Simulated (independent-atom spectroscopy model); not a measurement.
Simulated without chemical shifts from Dirac-Slater cross sections, dipole angular factors and TPP-2M paths; analyser transmission is flat. The TPP-2M gap parameter is set to 0, which shortens the paths if the solid is an insulator. The tabulated P 2p energy lies about 5 eV above that of elemental phosphorus, near the values of phosphates. At this photon energy non-dipole terms are ignored and TPP-2M is extrapolated. Listed are full shells bound by more than 14 eV, with kinetic energy above 150 eV and area above 1 % of the strongest (a doublet is listed only if both partners pass the cuts on binding and kinetic energy, and then whole if its stronger partner passes 1 %); Auger lines and the 2s levels of N, O and F are left out, and shallow levels are bands in real solids. Conditions: photon energy 9251.7 eV, 60° between source and analyser; density 2.57 g/cm³.

Q: Which composition gives this spectrum?

| binding energy (eV) | relative intensity |
| --- | --- |
| 88.6 | 1.0 |
| 189.3 | 8.1 |
| 294.6 | 1.2 |
| 297.3 | 0.65 |
| 378.6 | 6.8 |
| 532.0 | 26.9 |
| 1303.0 | 15.1 |
| 2145.5 | 100.0 |
| 3608.4 | 66.9 |

In this model the signal per atom, relative to the largest, is 0.226 for the peak at 1303.0, 0.498 for the peak at 2145.5, 1.00 for the peak at 3608.4, 0.0446 for the peak at 532.0.

A. KMg₂P₂O₈
B. K₂Mg₂P₂O₉
C. K₂Mg₂P₃O₉
D. KMgP₃O₉

A: D. Assignments: 88.6 Mg 2s, 189.3 P 2s, 294.6 K 2p3/2, 297.3 K 2p1/2, 378.6 K 2s, 532.0 O 1s, 1303.0 Mg 1s, 2145.5 P 1s, 3608.4 K 1s. Intensity over signal per atom gives Mg 15.1/0.226 ≈ 67, P 100.0/0.498 ≈ 200, K 66.9/1.00 ≈ 67, O 26.9/0.0446 ≈ 600, in the ratio 1 : 3 : 1 : 9.
